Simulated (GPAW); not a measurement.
# Sb (P6_3/mmc) in GPAW: settings compared

Aim: see how the results for Sb move with the level of theory and the settings. Levels: r2SCAN, PBEsol. Tasks: equation of state, band structure.

Program: GPAW 26.7.0. These are calculated values, not measurements. Logs are shortened: lines on timing, memory, paths and dates and some standing lists are left out, and cuts for length are marked. The log counts tension as positive stress, the text compression.

## (1) The crystal as given

The structure is hexagonal, space group P6_3/mmc (No. 194). Conventional cell: a = 3.355 Å, b = 3.355 Å, c = 5.470 Å, α = 90.00°, β = 90.00°, γ = 120.00°. Around Sb (site symmetry -6m2) lie 12 Sb at 3.35 Å.

This isn't the form of Sb at room conditions, which is rhombohedral.

## (2) Equation of state, r2SCAN

File run.py:

```python
from ase import Atoms
from ase.eos import EquationOfState
from ase.io import Trajectory
from ase.units import GPa
from ase.parallel import parprint
from gpaw import GPAW, PW

atoms = Atoms(['Sb', 'Sb'],
              cell=[[3.3545324186, 0.0, 0.0],
                    [-1.6772662093, 2.9051102923, 0.0],
                    [0.0, 0.0, 5.47016065]],
              scaled_positions=[[0.6666666667, 0.3333333333, 0.75],
                                [0.3333333333, 0.6666666667, 0.25]],
              pbc=True)

traj = Trajectory('eos.traj', 'w')
volumes, energies = [], []
for x in [0.94, 0.96, 0.98, 1.0, 1.02, 1.04, 1.06]:
    a = atoms.copy()
    a.set_cell(atoms.cell * x**(1 / 3), scale_atoms=True)
    calc = GPAW(mode=PW(600),
                xc='MGGA_X_R2SCAN+MGGA_C_R2SCAN',
                kpts={'size': (7, 7, 4), 'gamma': True},
                occupations={'name': 'fermi-dirac', 'width': 0.05},
                nbands=25,
                convergence={'density': 1e-05, 'energy': 1e-05},
                maxiter=150,
                txt=f'eos-{x:.2f}.txt')
    a.calc = calc
    energies.append(a.get_potential_energy(force_consistent=True))
    volumes.append(a.get_volume())
    p = -a.get_stress()[:3].mean() / GPa
    calc.write(f'eos-{x:.2f}.gpw')
    traj.write(a)
    parprint(f'{x:.2f} {volumes[-1]:10.4f} A^3 {energies[-1]:14.6f} eV {p:9.3f} GPa', flush=True)

v0, e0, B = EquationOfState(volumes, energies, eos='birchmurnaghan').fit()
parprint(f'V0 = {v0:.4f} A^3, E0 = {e0:.6f} eV, B0 = {B / GPa:.2f} GPa')
```

Potentials or basis: GPAW PAW data sets (gpaw-data 1.2.1), pw.

Launch:

```bash
$ OMP_NUM_THREADS=1 mpirun -n 4 gpaw python run.py
```

What it wrote:

```text
__  _  _
 | _ |_)|_||  |
 |__||  | ||/\| - 26.7.0

Input parameters:
  mode=PW(ecut=600.0),
  convergence={'density': 1e-05, 'energy': 1e-05},
  kpts=MonkhorstPack(size=(7, 7, 4), gamma=True),
  maxiter=150,
  nbands=25,
  occupations=Occupations(name='fermi-dirac', width=0.05),
  xc=XC(name='MGGA_X_R2SCAN+MGGA_C_R2SCAN')

Diagonalizing LCAO Hamiltonian
Converting LCAO to pw mode

           Sb

        Sb

Atoms  # Å, Bohr magnetons
|   | symbol |         x |        y |        z |    initial magnetic moments |
|---|--------|-----------|----------|----------|-----------------------------|
| 0 |     Sb |  1.654598 | 0.955282 | 4.047173 | ( 0.0000,  0.0000,  0.0000) |
| 1 |     Sb | -0.000000 | 1.910565 | 1.349058 | ( 0.0000,  0.0000,  0.0000) |

Unit cell  # Å
| periodic |         x |        y |        z |  lengths |     angles |
|----------|-----------|----------|----------|----------|------------|
|      yes |  3.309195 | 0.000000 | 0.000000 | 3.309195 |  90.000000 |
|      yes | -1.654598 | 2.865847 | 0.000000 | 3.309195 |  90.000000 |
|      yes |  0.000000 | 0.000000 | 5.396230 | 5.396230 | 120.000000 |

Number of symmetries: 12
Symmetry operations  # r_c * U_cc + t_c -> r_c
|    | kind |            matrix            |
|----|------|------------------------------|
|  0 |  σ   |  1, 1, 0,  0,-1, 0,  0, 0, 1 |
|  1 |  S6  |  1, 1, 0, -1, 0, 0,  0, 0,-1 |
|  2 |  E   |  1, 0, 0,  0, 1, 0,  0, 0, 1 |
|  3 |  C2  |  1, 0, 0, -1,-1, 0,  0, 0,-1 |
|  4 |  C2  |  0, 1, 0,  1, 0, 0,  0, 0,-1 |
|  5 |  C3  |  0, 1, 0, -1,-1, 0,  0, 0, 1 |
|  6 |  S6  |  0,-1, 0,  1, 1, 0,  0, 0,-1 |
|  7 |  σ   |  0,-1, 0, -1, 0, 0,  0, 0, 1 |
|  8 |  σ   | -1, 0, 0,  1, 1, 0,  0, 0, 1 |
|  9 |  i   | -1, 0, 0,  0,-1, 0,  0, 0,-1 |
| 10 |  C3  | -1,-1, 0,  1, 0, 0,  0, 0, 1 |
| 11 |  C2  | -1,-1, 0,  0, 1, 0,  0, 0,-1 |

BZ-sampling:
  Number of BZ points: 196
  Number of IBZ points: 28

  Monkhorst-Pack size: [7, 7, 4]
  Monkhorst-Pack shift: [0.0, 0.0, 0.125]

K-points  # in reciprocal-cell coordinates
|     |                                coordinates |     weight |
|-----|--------------------------------------------|------------|
|   0 | (  0.00000000,   0.00000000,   0.00000000) | 0.00510204 |
|   1 | (  0.00000000,   0.00000000,   0.25000000) | 0.01020408 |
|   2 | (  0.00000000,   0.00000000,   0.50000000) | 0.00510204 |
|   3 | (  0.14285714,   0.00000000,  -0.25000000) | 0.03061224 |
|   4 | (  0.14285714,   0.00000000,   0.00000000) | 0.03061224 |
|   5 | (  0.14285714,   0.00000000,   0.25000000) | 0.03061224 |
|   6 | (  0.14285714,   0.00000000,   0.50000000) | 0.03061224 |
|   7 | (  0.28571429,  -0.14285714,   0.00000000) | 0.03061224 |
|   8 | (  0.28571429,  -0.14285714,   0.25000000) | 0.06122449 |
|   9 | (  0.28571429,  -0.14285714,   0.50000000) | 0.03061224 |
| ... |                                            |            |
|  27 | (  0.42857143,   0.42857143,   0.50000000) | 0.03061224 |

Plane wave coefficients: 1737
Cutoff: 600.0 eV

Spin-components: 1 (collinear spins)
Bands:           25
Projectors:      12
Spin-degeneracy: 2
Datatype:        complex128

Parallelization:
  kpt:    4
  domain: 1
  band:   1

Density:
  Valence electrons: 30.0
  Components: 1
  Grid points: [20 20 32]
  Charge: 0.0  # |e|

Potential:
  Grid points: [20 20 32]

species:
  Sb:
    name:    Antimony
    Z:       51.0
    valence: 15
    core:    36
    charge:  0.0  # [|e|]
    compensation charges:
      type: gauss
      rc: 0.36  # [Å]
      lmax: 2
    cutoffs:
      filter: 2.23  # [Å]
      core: 2.23  # [Å]
    projectors
    | kind |    occ | energy [eV] | rcut [Å] |
    |------|--------|-------------|----------|
    |   5s |  2.000 |     -12.815 |    1.154 |
    |   5p |  3.000 |      -4.830 |    1.233 |
    |   4d | 10.000 |     -33.514 |    1.196 |
    |    s |        |      14.396 |    1.154 |
    |    p |        |      22.381 |    1.233 |
    |    d |        |      -6.303 |    1.196 |

    Using partial waves for Sb as LCAO basis

Reference energy: -352563.116496  # eV

eigensolver:
  PPCG
  Converge bands: occupied
  niter=2

density mixing:
  MSR1-Mixer
  Pratt-step length: 0.05
  Maximum mixing coefficient: 0.75
  Old densities: 10
  SVD Regularization: 0.005
  Good broyden scale: 1.0
  Trust region scale: 1.0
  Backstep threshold: 4.0
  History deletion threshold: 6.0
  Fourier metric: weight=20.0, sigma=0.015

occupation numbers:
  Fermi-Dirac:
    width: 0.0500  # eV

poisson solver:
  ecut: 4800.0  # eV

xc functional:
  name: MGGA_X_R2SCAN+MGGA_C_R2SCAN with 2 nearest neighbor stencil

convergence criteria:
- Maximum integral of absolute [dens]ity change: 1e-05 electrons / valence electron
- Maximum [total energy] change in last 3 cyles: 1e-05 eV / valence electron
- Maximum integral of absolute [eigenst]ate change: 4e-08 eV^2 / valence electron
maximum number of iterations: 150

SCF iterations
|iter     | |      energy | eigst |  dens |
|---------|-|-------------|-------|-------|
|iter:   1| |  -41.108178 | +0.56 |       |
|iter:   2| |  -37.737765 | -0.96 | -1.88 |
|iter:   3| |  -37.745454 | -2.47 | -1.87 |
|iter:   4| |  -37.752310 | -2.89 | -2.08 |
|iter:   5| |  -37.755332 | -3.04 | -2.25 |
|iter:   6| |  -37.755787 | -4.17 | -2.41 |
|iter:   7| |  -37.756051 | -5.96 | -2.68 |
|iter:   8| |  -37.756958 | -4.14 | -2.77 |
|iter:   9| |  -37.757154 | -4.70 | -3.31 |
|iter:  10| |  -37.757206c| -5.05 | -3.82 |
|iter:  11| |  -37.757209c| -6.23 | -4.75 |
|iter:  12| |  -37.757210c| -7.29 | -5.23c|
|iter:  13| |  -37.757210c| -7.97c| -5.69c|

Converged in 13 steps
Energy contributions relative to reference atoms: (reference = -352563.116496)

Energy contributions:
  Kinetic:           8.251575
  Coulomb:          -7.403767
  Zero:              0.053026
  External:          0.000000
  Xc:              -38.653067
  Entropy:          -0.009953
  Spinorbit:         0.000000
  ----------------------------
  Free energy:     -37.762186
  Extrapolated:    -37.757210

dipole moment: (-0.000000, -0.000001, -0.000001)  # |e|*Ang

Fermi level: 8.625
Eigenvalues  # (at kpt = [0.000, 0.000, 0.000])
| band index |      eig [eV] | occ [0-2] |
|------------|---------------|-----------|
|          0 |       -21.480 |     2.000 |
|        ... |               |           |
|          5 |       -21.452 |     2.000 |
|          6 |       -21.446 |     2.000 |
|          7 |       -21.446 |     2.000 |
|          8 |       -21.380 |     2.000 |
|          9 |       -21.380 |     2.000 |
|         10 |        -5.241 |     2.000 |
[... 8 lines left out ...]
|         19 |        18.571 |     0.000 |
|         20 |        19.905 |     0.000 |
|        ... |               |           |
|         24 |        21.771 |     0.000 |

No gap
No difference between direct/indirect transitions

Stress tensor  # eV/Ang^3
|         x |         y |         z |
|-----------|-----------|-----------|
| -0.026994 | -0.000000 |  0.000000 |
| -0.000000 | -0.026994 |  0.000000 |
|  0.000000 |  0.000000 | -0.020215 |

# Writing to eos-0.96.gpw (mode='')
```

It took 98 s on 4 MPI ranks of Arm Neoverse V2, shared host; peak memory 0.72 GiB.

What came out:

```yaml
Equilibrium_volume: "27.08 Å³/atom (rough: see the caveat)"
Bulk_modulus_at_fixed_shape_and_positions: 63 GPa (rough)
```

Energy against volume, from the lowest point:
```csv
volume (Å³/atom),energy (meV/atom)
25.055,33.80
25.588,17.58
26.121,6.91
26.654,1.23
27.187,0.00
27.720,2.78
28.253,9.17
```

Caveat: the cell was scaled at fixed shape and fractional positions, which overstates the stiffness of a crystal with free parameters, most of all of layers and chains; the PAW data sets were made with another functional, which shifts forces and pressure a little. Spin-orbit coupling is left out, which matters for the levels of Sb.

[end of part 1 of 2]
